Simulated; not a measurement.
# NaYbSe2 (R-3m): further runs

The runs below take NaYbSe2 through single point, with PBE.

Everything below comes from runs of the program. Logs are shortened: lines on timing, memory, paths and dates and some standing lists are left out, and cuts for length are marked.

**1. The structure**

Symmetry: R-3m, No. 166, trigonal system. The conventional cell has a = 4.057 Å, b = 4.057 Å, c = 20.772 Å, α = 90.00°, β = 90.00°, γ = 120.00°. Around Yb (site symmetry -3m) lie 6 Se at 2.82 Å. Se (site symmetry 3m) is surrounded by 3 Yb at 2.82 Å and 3 Na at 3.01 Å. Around Na (site symmetry -3m) lie 6 Se at 3.01 Å.

**2. Single point, PBE, collinear spin, ferromagnetic start**

Contents of input.yaml:

```yaml
crystal:
  lattice:
    - [2.0284, 1.171097286, 6.924]
    - [-2.0284, 1.171097286, 6.924]
    - [0.0, -2.342194572, 6.924]
  atoms:
    - { symbol: Yb, position: [0.5, 0.5, 0.5], spin: 1.0 }
    - { symbol: Se, position: [0.75762, 0.75762, 0.75762] }
    - { symbol: Se, position: [0.24238, 0.24238, 0.24238] }
    - { symbol: Na, position: [0.0, 0.0, 0.0] }
hamiltonian:
  xc: pbe
  pseudopotentials: { kind: paw }
magnetization:
  spin_polarized: true
kpoints:
  mp_grid: { grid: [8, 8, 8] }
scf:
  occupations: { method: gaussian, width: 0.014 }
output:
  forces: true
  stress: true
  eigenvalues: true
  write_density: true
  write_potential: true
  elf: true
  volumetric_format: npy
```

Potentials or basis: built-in PAW.

Command:

```sh
> dft run input.yaml --threads 2 --pin off --max-ram 5632MiB --backend cpu --events-out ev --progress --plain --runs-dir out
```

Output:

```text
Warning: where an SCF of this run starts from atoms to list the orders of its open shells, Yb (site 0, from 0) starts with 0.44 μB on its 4f shell and 0.44 μB on its 5d shell, in the place of the 1.00 μB that the deck gives it: its open shells can hold no more by Hund's first rule. To start from spheres of the given moment, type scf.initial_density.shell_occupations: []
Warning: RAYON_NUM_THREADS=2 ignored (pool sized by the plan → 2); use --threads N
basis.fft_grid_basis auto: the FFT boxes are laid along the combinations [[1, -1, 0], [0, 1, 0], [0, -1, 1]] of the cell's own vectors, 4.057, 7.309 and 4.057 Å long. The dense box has 30×50×30 points. Along the cell's own vectors, as sized, it would have 50×50×50, 2.78 times as many. Of the 12 symmetry operations that the crystal satisfies within crystal.symmetry.tolerance (time reversal apart; of a slab, those that keep its plane) the dense box along the cell's own vectors carries 12, and the one as laid loses 8 of those. basis.fft_grid_basis: typed keeps the cell's own vectors: state it where this run's energies or levels are differenced outside the engine with another run's, or held beside a run that keeps those vectors. Those combinations have planes normal to reciprocal vector 3, as the cell's own vectors have. Each planar average written beside output.write_density, output.write_potential has a row for each plane of the box: 30. The volumetric files lie along those combinations, not along the cell's own vectors: a cube or XSF file states them, and fields.json those of NumPy files.
Engine: dft, x86_64-unknown-linux-gnu
Pseudopotentials: kind: paw
Pseudopotential: Yb, paw, valence charge 24, recommended cutoff 420 eV (normal), Yb.paw
Pseudopotential: Se, paw, valence charge 16, recommended cutoff 420 eV (normal), Se.paw
Pseudopotential: Na, paw, valence charge 9, recommended cutoff 420 eV (normal), Na.paw
Functional definition: PBE
  parameter kappa = 0.804
  parameter beta = 0.06672455060314922
  exchange = pbe_x(kappa = kappa, mu = beta*pi^2/3)
  correlation = pbe_c(beta = beta)
Crystal: 4 atoms, lattice volume = 98.686 Å³
Basis set: ecut = 420 eV, 1943 PW (Γ), FFT grids on a1−a2, a2, −a2+a3, exchange–correlation on 60×100×60 points (8 copies of the dense FFT grid, shifted against one another)
Bands: 40, of which v1, the nominal top of the filled ones, is band 33 counted from 1 (32 counted from 0)
Symmetry: 12 space group operations
Space group: R-3m (ITA 166), of the structure as read, at distance tolerance 4.6e-5 Å
Magnetic group: BNS 166.97 (UNI 1327), of the structure as read, at distance tolerance 4.6e-5 Å
k-points: 65 of 512
Non-local potential: Yb, projectors of the file, l = 0: 3, l = 1: 2, l = 2: 2, l = 3: 3
Non-local potential: Se, projectors of the file, l = 0: 2, l = 1: 2, l = 2: 3, l = 3: 1
Non-local potential: Na, projectors of the file, l = 0: 3, l = 1: 2, l = 2: 1
PAW form: soft (Blöchl's): semilocal exchange-correlation on the pseudo side does not see the compensation charge
PAW one-centre angular grid: Yb, 590 points (default); XC on 64 Gauss nodes
PAW one-centre angular grid: Se, 590 points (default); XC on 64 Gauss nodes
PAW one-centre angular grid: Na, 110 points (default); XC on 64 Gauss nodes
Initial density: superposition of atomic densities (chi_scale 0.1, normalization cell, long waves kept (reshape's long-wave potential 0.11 eV rms))
Starting moments: Σ|m| = 1 μB on 1 of 4 sites
Initial wavefunctions: pseudopotential atomic-orbital guess
Functional: x = pbe(κ = 0.804, μ = 0.2195149727645171), c = pbe(β = 0.06672455060314922)
SCF iter   1: F=—  HF=-26226.198326 eV  |F-HF|=—  |Δ(HF+E_count)|=         —  Δρ=3.16e-2 (↑2.27e-2 ↓3.16e-2)  dr2=2.16e0  dr2_m=1.49e-1  M=0.318 μB ∫|m|=0.320 μB  β_m=0.30  ethr=3.10e-3  ⟨swp⟩=6.1  Hψ=18917  notcnv=0
Mixer restart at iter 1: flushing history
preconditioner: auto → Kerker (q_TF=auto, 2.545 Å⁻¹)  [metal: Δε(μ)=0.004 eV  Ē_g=7.561 eV  σ=0.014 eV  W_gap=0.16  n_scr=28 (ndim 8)  ℏωp=20.1 eV  f_vac=0.017  D(μ)=6.19/eV (n_scr^D=60)]
spin=Collinear: Kerker preconditioning applied to the charge; magnetization (m = ρ↑ − ρ↓) channel mixes plain (no charge-response kernel on spin).
SCF iter   2: F=—  HF=-26225.793937 eV  |F-HF|=—  |Δ(HF+E_count)|=   4.04e-1  Δρ=1.85e-2 (↑1.58e-2 ↓1.85e-2)  dr2=1.10e0  dr2_m=3.79e-2  M=0.393 μB ∫|m|=0.396 μB  β_m=0.50  ethr=3.10e-3  ⟨swp⟩=2.4  Hψ=7036  notcnv=0  defer=298
SCF iter   3: F=—  HF=-26225.558023 eV  |F-HF|=—  |Δ(HF+E_count)|=   2.36e-1  Δρ=1.05e-2 (↑7.37e-3 ↓1.05e-2)  dr2=4.02e-1  dr2_m=6.49e-3  M=0.387 μB ∫|m|=0.391 μB  β_m=0.42  ethr=1.69e-3  ⟨swp⟩=2.7  Hψ=9959  notcnv=0  defer=298
SCF iter   4: F=—  HF=-26225.375240 eV  |F-HF|=—  |Δ(HF+E_count)|=   1.83e-1  Δρ=6.28e-3 (↑4.10e-3 ↓6.28e-3)  dr2=1.70e-1  dr2_m=6.37e-3  M=0.483 μB ∫|m|=0.488 μB  β_m=0.71  ethr=6.18e-4  ⟨swp⟩=3.1  Hψ=11658  notcnv=0  defer=302
SCF iter   5: F=—  HF=-26225.386254 eV  |F-HF|=—  |Δ(HF+E_count)|=   1.10e-2  Δρ=6.90e-3 (↑1.89e-3 ↓6.90e-3)  dr2=1.02e-1  dr2_m=1.22e-2  M=0.574 μB ∫|m|=0.581 μB  β_m=0.84  ethr=2.61e-4  ⟨swp⟩=2.6  Hψ=7090  notcnv=0  defer=291
SCF iter   6: F=—  HF=-26225.387893 eV  |F-HF|=—  |Δ(HF+E_count)|=   1.64e-3  Δρ=2.15e-3 (↑9.92e-4 ↓2.15e-3)  dr2=1.53e-2  dr2_m=1.43e-3  M=0.634 μB ∫|m|=0.643 μB  β_m=0.92  ethr=1.58e-4  ⟨swp⟩=3.3  Hψ=10794  notcnv=0  defer=291
SCF iter   7: F=—  HF=-26225.379818 eV  |F-HF|=—  |Δ(HF+E_count)|=   8.08e-3  Δρ=5.39e-4 (↑5.39e-4 ↓4.66e-4)  dr2=2.06e-3  dr2_m=1.04e-5  M=0.623 μB ∫|m|=0.633 μB  β_m=0.83  ethr=2.35e-5  ⟨swp⟩=3.1  Hψ=11778  notcnv=0  defer=294
SCF iter   8: F=—  HF=-26225.379152 eV  |F-HF|=—  |Δ(HF+E_count)|=   6.66e-4  Δρ=5.24e-4 (↑2.31e-4 ↓5.24e-4)  dr2=7.98e-4  dr2_m=3.26e-5  M=0.618 μB ∫|m|=0.628 μB  β_m=0.92  ethr=3.17e-6  ⟨swp⟩=2.3  Hψ=9968  notcnv=0  defer=294
SCF iter   9: F=—  HF=-26225.379780 eV  |F-HF|=—  |Δ(HF+E_count)|=   6.28e-4  Δρ=3.54e-4 (↑1.67e-4 ↓3.54e-4)  dr2=1.39e-4  dr2_m=4.51e-5  M=0.615 μB ∫|m|=0.625 μB  β_m=0.96  ethr=1.23e-6  ⟨swp⟩=2.0  Hψ=10101  notcnv=0  defer=294
SCF iter  10: F=—  HF=-26225.379859 eV  |F-HF|=—  |Δ(HF+E_count)|=         —  Δρ=1.67e-4 (↑9.15e-5 ↓1.67e-4)  dr2=2.42e-5  dr2_m=1.27e-5  M=0.618 μB ∫|m|=0.628 μB  β_m=0.96  ethr=2.13e-7  ⟨swp⟩=3.0  Hψ=11609  notcnv=0  defer=294
Mixer restart at iter 10: flushing history
SCF iter  11: F=—  HF=-26225.379930 eV  |F-HF|=—  |Δ(HF+E_count)|=   7.16e-5  Δρ=1.80e-4 (↑1.80e-4 ↓1.58e-4)  dr2=7.25e-5  dr2_m=1.54e-6  M=0.619 μB ∫|m|=0.630 μB  β_m=0.96  ethr=3.72e-8  ⟨swp⟩=3.0  Hψ=12332  notcnv=0  defer=294
SCF iter  12: F=—  HF=-26225.379928 eV  |F-HF|=—  |Δ(HF+E_count)|=   2.45e-6  Δρ=2.24e-4 (↑4.16e-5 ↓2.24e-4)  dr2=4.61e-5  dr2_m=1.13e-5  M=0.622 μB ∫|m|=0.633 μB  β_m=0.12  ethr=3.72e-8  ⟨swp⟩=3.0  Hψ=10781  notcnv=0  defer=294
SCF iter  13: F=—  HF=-26225.379901 eV  |F-HF|=—  |Δ(HF+E_count)|=   2.67e-5  Δρ=1.31e-4 (↑5.29e-5 ↓1.31e-4)  dr2=8.09e-6  dr2_m=7.12e-6  M=0.623 μB ∫|m|=0.633 μB  β_m=0.19  ethr=3.72e-8  ⟨swp⟩=3.0  Hψ=9766  notcnv=0  defer=294
SCF iter  14: F=—  HF=-26225.379926 eV  |F-HF|=—  |Δ(HF+E_count)|=   2.45e-5  Δρ=8.78e-5 (↑5.23e-5 ↓8.78e-5)  dr2=1.06e-6  dr2_m=4.00e-6  M=0.626 μB ∫|m|=0.637 μB  β_m=0.60  ethr=1.24e-8  ⟨swp⟩=2.9  Hψ=10046  notcnv=0  defer=294
SCF iter  15: F=—  HF=-26225.379986 eV  |F-HF|=—  |Δ(HF+E_count)|=   6.01e-5  Δρ=8.16e-5 (↑2.18e-5 ↓8.16e-5)  dr2=3.63e-6  dr2_m=2.21e-6  M=0.634 μB ∫|m|=0.646 μB  β_m=0.83  ethr=1.63e-9  ⟨swp⟩=3.0  Hψ=12386  notcnv=0  defer=294
SCF iter  16: F=—  HF=-26225.380007 eV  |F-HF|=—  |Δ(HF+E_count)|=   2.10e-5  Δρ=2.48e-5 (↑1.63e-5 ↓2.48e-5)  dr2=1.95e-6  dr2_m=1.35e-7  M=0.643 μB ∫|m|=0.655 μB  β_m=0.89  ethr=1.63e-9  ⟨swp⟩=3.2  Hψ=12352  notcnv=0  defer=294
SCF iter  17: F=—  HF=-26225.380009 eV  |F-HF|=—  |Δ(HF+E_count)|=   2.30e-6  Δρ=1.50e-5 (↑7.51e-6 ↓1.50e-5)  dr2=3.71e-7  dr2_m=8.38e-8  M=0.640 μB ∫|m|=0.652 μB  β_m=0.86  ethr=1.63e-9  ⟨swp⟩=3.0  Hψ=10850  notcnv=0  defer=294
SCF iter  18: F=—  HF=-26225.380009 eV  |F-HF|=—  |Δ(HF+E_count)|=   3.37e-7  Δρ=5.34e-6 (↑5.34e-6 ↓5.11e-6)  dr2=1.43e-7  dr2_m=1.29e-8  M=0.641 μB ∫|m|=0.652 μB  β_m=0.93  ethr=5.70e-10  ⟨swp⟩=2.5  Hψ=9515  notcnv=0  defer=294
SCF iter  19: F=—  HF=-26225.380009 eV  |F-HF|=—  |Δ(HF+E_count)|=   8.54e-8  Δρ=5.75e-6 (↑1.98e-6 ↓5.75e-6)  dr2=6.99e-8  dr2_m=1.01e-8  M=0.641 μB ∫|m|=0.653 μB  β_m=0.89  ethr=2.20e-10  ⟨swp⟩=2.9  Hψ=10741  notcnv=0  defer=294
SCF iter  20: F=—  HF=-26225.380009 eV  |F-HF|=—  |Δ(HF+E_count)|=   2.16e-8  Δρ=9.20e-6 (↑1.25e-6 ↓9.20e-6)  dr2=1.38e-7  dr2_m=1.49e-8  M=0.641 μB ∫|m|=0.653 μB  β_m=0.89  ethr=1.08e-10  ⟨swp⟩=3.0  Hψ=11024  notcnv=0  defer=294
SCF iter  21: F=-26225.380010 eV  HF=-26225.380010 eV  |F-HF|=8.01e-9  |Δ(HF+E_count)|=   5.70e-8  Δρ=2.24e-6 (↑3.81e-7 ↓2.24e-6)  dr2=4.59e-9  dr2_m=1.16e-9  M=0.641 μB ∫|m|=0.653 μB  ethr=1.08e-10  ⟨swp⟩=13.7  Hψ=43520  notcnv=0
SCF 1 converged in 21 iterations: F = -26225.380010 eV  dr2 = 4.59e-9
SCF converged after 21 iterations
Magnetization: 0.6411 μB (32.8206 up, 32.1794 down)
Absolute magnetization: 0.6463 μB (∫|ρ↑−ρ↓|, with the PAW one-centre terms)
Spin contamination: 0.0054 ħ² per cell (⟨S²⟩ above its minimum at these occupations)
Per-site moments (μB) at R_I (Å): [(0.4434735353951718, 1.163755663926024), (0.06767035461763825, 1.1637556639260245), (0.06767035461763818, 1.163755663926024), (0.003667474097451194, 1.2412936063809608)]
Free energy (F): -26225.380010 eV
Harris-Foulkes:  -26225.380010 eV  (|F-HF|=8.01e-9)
Internal energy: -26225.379428 eV  (E = F + TS)
E sigma→0 (E₀):  -26225.379719 eV
Entropy (-TS):   -0.000581 eV (-0.145 meV/atom)
Fermi energy:    7.762871 eV
--- Per-component energies (eV) ---
  E_band       = -970.548244
  E_kinetic    = 724.499490
  E_local      = -13050.036427  (includes V_loc(G=0)·N_el)
  E_nonlocal   = -550.856974
  E_hartree    = 5912.997553
  E_xc         = -417.675405
  E_vxc        = -458.965424  (∫ρ·V_xc dr)
  E_paw        = -11425.201318  (= ΣΔE_a)
  E_vpaw       = 538.812101  (= ΣTr[D̂ρ^β])
  E_aug_tail   = -0.001164  (compensation charges beyond the density's cutoff)
  E_ewald      = -7419.105184
  E_smearing   = -0.000581  (= −TS)
  E_closure    = 0.000000  (closes the sum)
  Σ components = -26225.380010   (vs F -26225.380010, Δ=0.00e0)
--- Forces (eV/Å), atoms counted from 1 ---
  atom   1  Yb     0.00000000    -0.00000000     0.00000000
  atom   2  Se     0.00000000     0.00000000    -0.24157633
  atom   3  Se    -0.00000000    -0.00000000     0.24157633
  atom   4  Na    -0.00000000     0.00000000     0.00000000
  max |Σ_I F_I| component: 1.39e-16 eV/Å
--- Stress (GPa, compression-positive) ---
        2.281508       0.000000       0.000000
        0.000000       2.281508       0.000000
        0.000000       0.000000       1.864507
  P = ⅓ Tr σ = 2.1425 GPa (21.425 kbar)
--- Band table (eV; the first three rows and the last of 130) ---
  k-point 0 ↑: bands = ["-43.3858", "-43.1553", "-38.3538", "-38.3538", "-38.3537", "-38.3537", "-38.3483", "-38.3483", "-38.3480", "-38.3480", "-38.3457", "-38.3457", "-15.5867", "-15.4958", "-15.4958", "-15.0732", "-15.0732", "-15.0717", "-4.4154", "-3.5666", "4.1800", "6.4271", "6.4271", "6.6064", "6.7581", "6.7581", "7.1864", "7.1864", "7.1943", "7.2157", "7.9455", "8.1618", "8.1618", "11.0905", "11.9484", "11.9484", "12.0466", "12.8341", "14.1692", "14.1692"]
  k-point 1 ↑: bands = ["-43.3853", "-43.1552", "-38.3538", "-38.3538", "-38.3537", "-38.3537", "-38.3483", "-38.3482", "-38.3480", "-38.3480", "-38.3457", "-38.3456", "-15.5811", "-15.5172", "-15.5001", "-15.0753", "-15.0737", "-15.0714", "-4.3084", "-3.5720", "4.3578", "6.0838", "6.4295", "6.5589", "6.6834", "6.7485", "7.1850", "7.1869", "7.2067", "7.2213", "7.5601", "7.9255", "7.9719", "11.5829", "11.7987", "12.2905", "12.4630", "13.0003", "14.1330", "14.4905"]
  k-point 2 ↑: bands = ["-43.3843", "-43.1551", "-38.3537", "-38.3537", "-38.3536", "-38.3536", "-38.3482", "-38.3482", "-38.3481", "-38.3480", "-38.3457", "-38.3456", "-15.5722", "-15.5634", "-15.5106", "-15.0803", "-15.0748", "-15.0706", "-4.0431", "-3.5775", "4.7855", "5.6519", "5.7362", "6.4265", "6.6792", "6.7140", "7.1428", "7.1747", "7.1752", "7.2128", "7.2346", "7.6239", "7.6606", "11.2559", "12.2706", "12.9985", "13.3474", "13.9178", "14.2668", "14.3661"]
  k-point 64 ↓: bands = ["-43.2008", "-43.1543", "-38.3440", "-38.3440", "-38.3439", "-38.3439", "-38.3382", "-38.3382", "-38.3380", "-38.3380", "-38.3352", "-38.3352", "-15.4664", "-15.3695", "-15.3695", "-15.0725", "-15.0722", "-15.0722", "-4.2199", "-3.6583", "5.0821", "5.9320", "6.5480", "6.5480", "7.0461", "7.0461", "7.4415", "7.4415", "7.4493", "7.5216", "7.7156", "8.2604", "8.2604", "11.5869", "12.0303", "12.0303", "13.0413", "13.9086", "14.3211", "14.3211"]
```

Wall time 14 s (2 threads of AMD EPYC 9R45 (Zen 5), shared host); peak memory 0.75 GiB.

What came out:

```
Free energy            : -26225.3800 eV
Pressure               : 2.1 GPa
Largest force          : 0.242 eV/Å
Band gap on the k mesh : none (metal or under the smearing width)
Net moment             : 0.64 μB per cell
Absolute moment        : 0.65 μB per cell
Site moments           : Yb +0.44; Se +0.07; Na +0.00 μB
```

Forces in eV/Å, atoms in the order of the input:
```
Yb   0.000  0.000  0.000
Se   0.000  0.000 -0.242
Se   0.000  0.000  0.242
Na   0.000  0.000  0.000
```

Levels at points of the mesh, in eV from the Fermi level:
Spin up:
```tsv
k point	band 30	band 31	band 32	band 33	band 34	band 35	band 36	band 37
(0.00, 0.00, 0.00)	-0.55	0.18	0.40	0.40	3.33	4.19	4.19	4.28
(0.00, 0.00, -0.50)	-0.59	-0.52	-0.46	-0.24	3.06	5.70	5.79	6.24
(0.00, -0.50, -0.50)	-0.59	-0.52	-0.36	-0.30	2.57	4.56	4.78	6.29
(-0.50, -0.50, -0.50)	-0.57	-0.55	0.30	0.30	3.79	4.24	4.24	5.24
```
Spin down:
| k point | band 29 | band 30 | band 31 | band 32 | band 33 | band 34 | band 35 | band 36 |
| --- | --- | --- | --- | --- | --- | --- | --- | --- |
| (0.00, 0.00, 0.00) | -0.31 | -0.23 | 0.46 | 0.58 | 0.58 | 3.36 | 4.21 | 4.21 |
| (0.00, 0.00, -0.50) | -0.29 | -0.27 | -0.20 | -0.15 | 0.00 | 3.09 | 5.73 | 5.83 |
| (0.00, -0.50, -0.50) | -0.29 | -0.27 | -0.20 | -0.05 | -0.05 | 2.60 | 4.59 | 4.82 |
| (-0.50, -0.50, -0.50) | -0.31 | -0.24 | -0.05 | 0.50 | 0.50 | 3.82 | 4.27 | 4.27 |

Caveat: spin-orbit coupling is left out, which moves the levels of the heavy elements; without U or exact exchange the f levels are misplaced, which can close gaps and shift moments and volumes.

**3. Single point, PBE, collinear spin, ferromagnetic start**

Changes to input.yaml since step 2:

```diff
@@ -18,3 +18,3 @@
 scf:
-  occupations: { method: gaussian, width: 0.014 }
+  occupations: { method: gaussian, width: 0.015 }
 output:
@@ -23,5 +23 @@
   eigenvalues: true
-  write_density: true
-  write_potential: true
-  elf: true
-  volumetric_format: npy
```

Potentials or basis: built-in PAW.

Command:

```sh
> dft run input.yaml --threads 2 --pin off --max-ram 5632MiB --backend cpu --events-out ev --progress --plain --runs-dir out
```

Wall time 13 s (2 threads of AMD EPYC 9R45 (Zen 5), shared host); peak memory 0.75 GiB.

It converged, with:

* Free energy: -26225.3801 eV
* Pressure: 2.1 GPa
* Largest force: 0.242 eV/Å
* Band gap on the k mesh: none (metal or under the smearing width)
* Net moment: 0.64 μB per cell
* Absolute moment: 0.65 μB per cell
* Site moments: Yb +0.44; Se +0.07; Na +0.00 μB

Forces on the atoms (eV/Å):
```
Yb   0.000  0.000  0.000
Se   0.000  0.000 -0.242
Se   0.000  0.000  0.242
Na   0.000  0.000  0.000
```

Stress tensor (GPa, compression positive):
```
2.28 0.00 0.00
0.00 2.28 0.00
0.00 0.00 1.87
```

Levels at points of the mesh, in eV from the Fermi level:
Spin up:
```
              k point  band 31  band 32  band 33  band 34  band 35  band 36
   (0.00, 0.00, 0.00)     0.18     0.40     0.40     3.33     4.19     4.19
  (0.00, 0.00, -0.50)    -0.52    -0.46    -0.24     3.06     5.70     5.79
 (0.00, -0.50, -0.50)    -0.52    -0.36    -0.30     2.57     4.56     4.78
(-0.50, -0.50, -0.50)    -0.55     0.30     0.30     3.79     4.24     4.24
```
Spin down:
```tsv
k point	band 28	band 29	band 30	band 31	band 32	band 33	band 34	band 35	band 36	band 37
(0.00, 0.00, 0.00)	-0.32	-0.31	-0.23	0.46	0.58	0.58	3.36	4.21	4.21	4.32
(0.00, 0.00, -0.50)	-0.33	-0.29	-0.27	-0.20	-0.15	0.00	3.09	5.73	5.83	6.27
(0.00, -0.50, -0.50)	-0.33	-0.29	-0.27	-0.20	-0.05	-0.05	2.60	4.59	4.82	6.32
(-0.50, -0.50, -0.50)	-0.32	-0.31	-0.24	-0.05	0.50	0.50	3.82	4.27	4.27	5.28
```

Caveat: spin-orbit coupling is left out, which moves the levels of the heavy elements; without U or exact exchange the f levels are misplaced, which can close gaps and shift moments and volumes.

(Part 1 of 2 ends here.)
